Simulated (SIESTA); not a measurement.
## MgSe in SIESTA: convergence with k mesh

MgSe:

```xyz
2
Lattice="0.0000 2.7255 2.7255 2.7255 0.0000 2.7255 2.7255 2.7255 0.0000" Properties=species:S:1:pos:R:3 pbc="T T T"
Se    2.7313    2.6832    2.7022
Mg   -0.0481   -0.0144   -0.0162
```

The cell isn't the ideal one: atoms moved at random, drawn with an rms of 0.05 Å.

* Program: SIESTA 5.4.2
* Task: single point
* Functional: PBE
* Potentials or basis: PseudoDojo 0.4 standard (PBE files)
* Basis: DZP (energy shift 0.003 Ry; two zetas on semicore shells)
* Grid cutoff: 800 Ry
* Energy shift: 0.003 Ry
* k mesh: 2 × 2 × 2
* Occupations: fermi-dirac, width 0.05 eV
* Spin: no spin polarisation

These are the settings of the first run; the series varies k mesh, with any setting tied to it.

Hardware: 1 thread of AMD EPYC 7R43 64-Core Processor (Zen 3) (shared host).

| k mesh | energy less the tightest run, at zero smearing (meV/atom) | pressure (GPa) | largest force (eV/Å) | gap on the mesh (eV) | SCF cycles | CPU time (s) | peak memory (GiB) |
| --- | --- | --- | --- | --- | --- | --- | --- |
| 2 × 2 × 2 | 837.68 | 11.64 | 0.161 | 1.503 | 10 | 40 | 0.25 |
| 3 × 3 × 3 | 152.36 | 6.05 | 0.193 | 2.602 | 10 | 41 | 0.26 |
| 4 × 4 × 4 | 36.12 | 4.73 | 0.200 | 1.880 | 10 | 44 | 0.26 |
| 6 × 6 × 6 | 2.68 | 4.28 | 0.204 | 1.914 | 10 | 40 | 0.26 |
| 7 × 7 × 7 | 0.80 | 4.24 | 0.205 | 2.134 | 10 | 43 | 0.26 |
| 8 × 8 × 8 | 0.23 | 4.23 | 0.205 | 1.918 | 10 | 49 | 0.26 |
| 10 × 10 × 10 | 0.00 | 4.23 | 0.205 | 1.918 | 10 | 64 | 0.26 |

Against the tightest run, the energy stays within 1 meV/atom from 7 × 7 × 7 on; the pressure stays within 0.1 GPa from 6 × 6 × 6 on; the largest force stays within 0.005 eV/Å from 4 × 4 × 4 on; the gap on the mesh stays within 0.01 eV from 8 × 8 × 8 on. Meshes of other sizes hit other points, so gaps and Fermi surfaces needn't settle smoothly. The tightest run that finished is the yardstick and may itself not be fully converged.

Caveat, for the tightest run too: the basis of atomic orbitals isn't converged, which shifts pressures, moduli and gaps.
